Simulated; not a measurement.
The following input was run with an electronic-structure code.

```yaml
crystal:
  lattice:
    - [3.3314775418, 0.0, 0.0]
    - [-1.6657387709, 2.8851441833, 0.0]
    - [0.0, 0.0, 5.254889086]
  atoms:
    - { symbol: Mg, position: [0.3333333333, 0.6666666667, 0.4968279847] }
    - { symbol: Zn, position: [0.6666666667, 0.3333333333, 0.003751066] }
    - { symbol: O, position: [0.3333333333, 0.6666666667, 0.8823873573] }
    - { symbol: O, position: [0.6666666667, 0.3333333333, 0.389033592] }
basis:
  ecutwfc: 420
kpoints:
  mp_grid: { grid: [9, 9, 6] }
hamiltonian:
  xc: pbe
scf:
  occupations: { method: gaussian, width: 0.02 }
output:
  forces: true
  stress: true
  eigenvalues: true
relax:
  adjacent_minimum: "off"
  f_tol: 0.01
  max_steps: 30
  cell: { stress_tol: 0.1, fix: [volume] }
```

Command:
```bash
dft run input.yaml --threads 1 --pin off --max-ram 2560MiB --backend cpu --events-out ev --progress --plain --runs-dir out
```

Level of theory: DFT PBE, scalar-relativistic, plane waves, PAW.

From the run's log, abridged:

```
Pseudopotentials: kind: paw
Pseudopotential: Mg, paw, valence charge 10, recommended cutoff 420 eV (normal)
Pseudopotential: Zn, paw, valence charge 12, recommended cutoff 420 eV (normal)
Pseudopotential: O, paw, valence charge 6, recommended cutoff 420 eV (normal)
Functional definition: PBE
Crystal: 4 atoms, lattice volume = 50.509 Å³
Basis set: ecut = 420 eV, 977 PW (Γ), exchange–correlation on 48×48×72 points (8 copies of the dense FFT grid, shifted against one another)
Bands: 21, of which v1, the nominal top of the filled ones, is band 17 counted from 1 (16 counted from 0)
Symmetry: 6 space group operations
Space group: P3m1 (ITA 156), of the structure as read, at distance tolerance 3.7e-5 Å
k-points: 62 of 486 (time reversal used)
Initial density: superposition of atomic densities (neutral atoms: chi_scale 0, normalization atom), corrected by the library's trained network
Initial wavefunctions: pseudopotential atomic-orbital guess
Functional: x = pbe(κ = 0.804, μ = 0.21951497), c = pbe(β = 0.06672455)
SCF iter   1: F=—  HF=-6380.858113 eV  |F-HF|=—  |Δ(HF+E_count)|=         —  Δρ=1.18e-3  dr2=6.29e-4  ethr=1.77e-3  ⟨swp⟩=6.3  Hψ=6326  notcnv=0
SCF iter   2: F=—  HF=-6380.857861 eV  |F-HF|=—  |Δ(HF+E_count)|=   2.51e-4  Δρ=4.93e-4  dr2=5.87e-5  ethr=1.85e-6  ⟨swp⟩=2.0  Hψ=2839  notcnv=0
SCF iter   3: F=—  HF=-6380.858009 eV  |F-HF|=—  |Δ(HF+E_count)|=   1.48e-4  Δρ=2.61e-4  dr2=2.75e-5  ethr=1.73e-7  ⟨swp⟩=2.0  Hψ=2233  notcnv=0
SCF iter   4: F=—  HF=-6380.858041 eV  |F-HF|=—  |Δ(HF+E_count)|=   3.27e-5  Δρ=1.05e-4  dr2=3.52e-6  ethr=8.09e-8  ⟨swp⟩=2.0  Hψ=2134  notcnv=0
SCF iter   5: F=—  HF=-6380.858041 eV  |F-HF|=—  |Δ(HF+E_count)|=   1.50e-7  Δρ=3.44e-5  dr2=5.30e-7  ethr=1.04e-8  ⟨swp⟩=2.0  Hψ=1984  notcnv=0
SCF iter   6: F=—  HF=-6380.858042 eV  |F-HF|=—  |Δ(HF+E_count)|=   1.92e-7  Δρ=2.30e-5  dr2=2.62e-7  ethr=2.94e-10  ⟨swp⟩=6.0  Hψ=5908  notcnv=0
SCF iter   7: F=-6380.858041 eV  HF=-6380.858042 eV  |F-HF|=7.20e-9  |Δ(HF+E_count)|=   3.89e-8  Δρ=6.63e-6  dr2=2.08e-8  ethr=2.94e-10  ⟨swp⟩=2.8  Hψ=5041  notcnv=0
SCF 1 converged in 7 iterations: F = -6380.858041 eV  dr2 = 2.08e-8
relax step   1: F+E_penalty+E_count = -6380.85804149 eV  Δ(F+E_penalty+E_count) = +0.000e0 eV  max|allowed force component| = 3.432e-2 eV/Å  Δτ_max = 0.0000 Å  P = -3.413 GPa  Ω = 50.509 Å³  fix = [volume]  reactions: volume -3.413 GPa (7 SCF iters, dr2 threshold 1.00e-7 eV, accepted)
Initial density: handed on by an earlier stage of this run
Initial wavefunctions: those handed on with the density
SCF iter   1: F=—  HF=-6380.858044 eV  |F-HF|=—  |Δ(HF+E_count)|=         —  Δρ=2.12e-4  dr2=8.69e-6  ethr=2.57e-8  ⟨swp⟩=2.0  Hψ=6641  notcnv=0
SCF iter   2: F=—  HF=-6380.858143 eV  |F-HF|=—  |Δ(HF+E_count)|=   9.93e-5  Δρ=1.11e-4  dr2=2.53e-6  ethr=2.56e-8  ⟨swp⟩=2.0  Hψ=2248  notcnv=0
SCF iter   3: F=—  HF=-6380.858144 eV  |F-HF|=—  |Δ(HF+E_count)|=   3.49e-7  Δρ=2.71e-5  dr2=3.14e-7  ethr=7.43e-9  ⟨swp⟩=2.6  Hψ=2361  notcnv=0
SCF iter   4: F=-6380.858144 eV  HF=-6380.858144 eV  |F-HF|=8.30e-10  |Δ(HF+E_count)|=   5.46e-9  Δρ=9.53e-6  dr2=4.85e-8  ethr=2.17e-10  ⟨swp⟩=4.7  Hψ=4791  notcnv=0
SCF 2 converged in 4 iterations: F = -6380.858144 eV  dr2 = 4.85e-8
relax step   2: F+E_penalty+E_count = -6380.85814357 eV  Δ(F+E_penalty+E_count) = -1.021e-4 eV  max|allowed force component| = 1.969e-2 eV/Å  Δτ_max = 0.0018 Å  P = -3.400 GPa  Ω = 50.509 Å³  energy of the carried Pulay correction = +1.229e-14 eV  fix = [volume]  reactions: volume -3.400 GPa (4 SCF iters, dr2 threshold 7.36e-8 eV, accepted)
Basis set: ecut = 420 eV, 989 PW (Γ), exchange–correlation on 48×48×72 points (8 copies of the dense FFT grid, shifted against one another)
SCF iter   1: F=—  HF=-6380.858092 eV  |F-HF|=—  |Δ(HF+E_count)|=         —  Δρ=3.18e-4  dr2=2.49e-5  ethr=7.23e-8  ⟨swp⟩=2.0  Hψ=6638  notcnv=0
SCF iter   2: F=—  HF=-6380.858190 eV  |F-HF|=—  |Δ(HF+E_count)|=   9.73e-5  Δρ=1.58e-4  dr2=6.51e-6  ethr=7.23e-8  ⟨swp⟩=2.1  Hψ=2051  notcnv=0
SCF iter   3: F=—  HF=-6380.858188 eV  |F-HF|=—  |Δ(HF+E_count)|=   2.09e-6  Δρ=2.65e-5  dr2=4.20e-7  ethr=1.91e-8  ⟨swp⟩=2.0  Hψ=1869  notcnv=0
SCF iter   4: F=—  HF=-6380.858188 eV  |F-HF|=—  |Δ(HF+E_count)|=   7.51e-8  Δρ=2.07e-5  dr2=1.80e-7  ethr=1.23e-9  ⟨swp⟩=2.0  Hψ=2041  notcnv=0
SCF iter   5: F=-6380.858188 eV  HF=-6380.858188 eV  |F-HF|=1.74e-8  |Δ(HF+E_count)|=   5.03e-8  Δρ=6.59e-6  dr2=2.22e-8  ethr=7.13e-11  ⟨swp⟩=3.0  Hψ=5590  notcnv=0
SCF 3 converged in 5 iterations: F = -6380.858188 eV  dr2 = 2.22e-8
relax step   3: F+E_penalty+E_count = -6380.85818766 eV  Δ(F+E_penalty+E_count) = -4.409e-5 eV  max|allowed force component| = 4.852e-3 eV/Å  Δτ_max = 0.0019 Å  P = -3.386 GPa  Ω = 50.509 Å³  energy of the carried Pulay correction = -2.941e-17 eV  fix = [volume]  reactions: volume -3.386 GPa (5 SCF iters, dr2 threshold 2.42e-8 eV, accepted)
Initial wavefunctions: pseudopotential atomic-orbital guess (no wavefunctions were taken with the density)
SCF iter   1: F=—  HF=-6380.858052 eV  |F-HF|=—  |Δ(HF+E_count)|=         —  Δρ=7.39e-5  dr2=1.03e-7  ethr=9.60e-8  ⟨swp⟩=3.2  Hψ=9267  notcnv=0
SCF iter   2: F=—  HF=-6380.858188 eV  |F-HF|=—  |Δ(HF+E_count)|=   1.36e-4  Δρ=3.77e-5  dr2=2.80e-8  ethr=3.04e-10  ⟨swp⟩=3.1  Hψ=3097  notcnv=0
SCF iter   3: F=—  HF=-6380.858199 eV  |F-HF|=—  |Δ(HF+E_count)|=   1.07e-5  Δρ=1.30e-5  dr2=5.68e-9  ethr=8.24e-11  ⟨swp⟩=2.6  Hψ=2200  notcnv=0
SCF iter   4: F=—  HF=-6380.858201 eV  |F-HF|=—  |Δ(HF+E_count)|=   1.39e-6  Δρ=1.46e-6  dr2=1.04e-9  ethr=1.67e-11  ⟨swp⟩=2.0  Hψ=2108  notcnv=0
SCF iter   5: F=—  HF=-6380.858201 eV  |F-HF|=—  |Δ(HF+E_count)|=  1.13e-10  Δρ=7.29e-7  dr2=2.56e-10  ethr=3.06e-12  ⟨swp⟩=2.7  Hψ=2096  notcnv=0
SCF iter   6: F=-6380.858201 eV  HF=-6380.858201 eV  |F-HF|=1.73e-11  |Δ(HF+E_count)|=   1.88e-9  Δρ=4.24e-7  dr2=9.06e-11  ethr=1.00e-12  ⟨swp⟩=4.0  Hψ=4489  notcnv=0
SCF 4 converged in 6 iterations: F = -6380.858201 eV  dr2 = 9.06e-11
SCF converged after 6 iterations
Free energy (F): -6380.858201 eV
Harris-Foulkes:  -6380.858201 eV  (|F-HF|=1.73e-11)
Internal energy: -6380.858201 eV  (E = F + TS)
E sigma→0 (E₀):  -6380.858201 eV
Fermi energy:    6.365260 eV
--- Per-component energies (eV) ---
  E_band       = -326.131063
  E_kinetic    = 557.215731
  E_local      = -3964.129823  (includes V_loc(G=0)·N_el)
  E_nonlocal   = 810.353718
  E_hartree    = 1525.210983
  E_xc         = -313.527594
  E_vxc        = -277.433572  (∫ρ·V_xc dr)
  E_paw        = -2440.289712  (= ΣΔE_a)
  E_vpaw       = -502.563900  (= ΣTr[D̂ρ^β])
  E_aug_tail   = 0.004496  (compensation charges beyond the density's cutoff)
  E_ewald      = -2555.696000
  E_smearing   =  0.000000  (= −TS)
--- Forces (eV/Å), atoms counted from 1 ---
  atom   1  Mg     0.00000000     0.00000000     0.00490237
  atom   2  Zn     0.00000000     0.00000000     0.00425358
  atom   3  O      0.00000000     0.00000000    -0.00494179
  atom   4  O      0.00000000     0.00000000    -0.00422840
--- Stress (GPa, compression-positive) ---
       -3.377682       0.000000       0.000000
        0.000000      -3.377682       0.000000
        0.000000       0.000000      -3.400075
  P = ⅓ Tr σ = -3.3851 GPa (-33.851 kbar)
--- Band table (eV; the first three rows and the last of 62) ---
  k-point 0: bands = ["-67.1458", "-33.9177", "-33.8912", "-33.8912", "-11.4511", "-10.7318", "0.5538", "0.5538", "0.9061", "1.4301", "1.4301", "1.4330", "4.3826", "4.3826", "5.3491", "5.5356", "5.5356", "7.1948", "12.0915", "14.1981", "18.5718"]
  k-point 1: bands = ["-67.1458", "-33.9177", "-33.8912", "-33.8912", "-11.4138", "-10.7734", "0.5532", "0.5532", "0.7544", "1.4266", "1.4266", "1.6674", "4.4007", "4.4007", "4.9889", "5.5231", "5.5231", "7.6771", "11.7384", "14.5566", "18.5062"]
  k-point 2: bands = ["-67.1458", "-33.9178", "-33.8912", "-33.8912", "-11.3193", "-10.8766", "0.5519", "0.5519", "0.5813", "1.4198", "1.4198", "2.0376", "4.4370", "4.4377", "4.4377", "5.4970", "5.4970", "8.5928", "10.9752", "15.4037", "18.0392"]
  k-point 61: bands = ["-67.1443", "-33.9147", "-33.9105", "-33.9041", "-10.8068", "-10.5341", "0.6984", "0.8993", "1.0123", "1.4064", "1.5191", "1.7105", "2.7097", "3.0363", "3.5822", "4.4771", "4.7903", "13.3085", "13.6085", "13.6666", "14.1995"]
--- Relaxed structure (3 steps of the walk, 3 accepted, 1 SCFs on fresh bases) ---
  F+E_penalty+E_count = -6380.85820059 eV   max|allowed force component| = 4.938e-3 eV/Å   (the final SCF, on the basis selected at the relaxed cell)
  cell:  # Å, volume = 50.5089 Å³
    - [3.32829139, 0.0, 0.0]
    - [-1.66414569, 2.88238490, 0.0]
    - [0.0, 0.0, 5.26495481]
  atoms:
    - { symbol: Mg, position: [0.33333333, 0.66666666, 0.49714341] }
    - { symbol: Zn, position: [0.66666666, 0.33333333, 0.00423965] }
    - { symbol: O, position: [0.33333333, 0.66666666, 0.88230067] }
    - { symbol: O, position: [0.66666666, 0.33333333, 0.38831624] }
```

The relaxation met its thresholds.

It took 24 s on 1 thread of Arm Neoverse V2 (shared host), peak memory 0.37 GiB.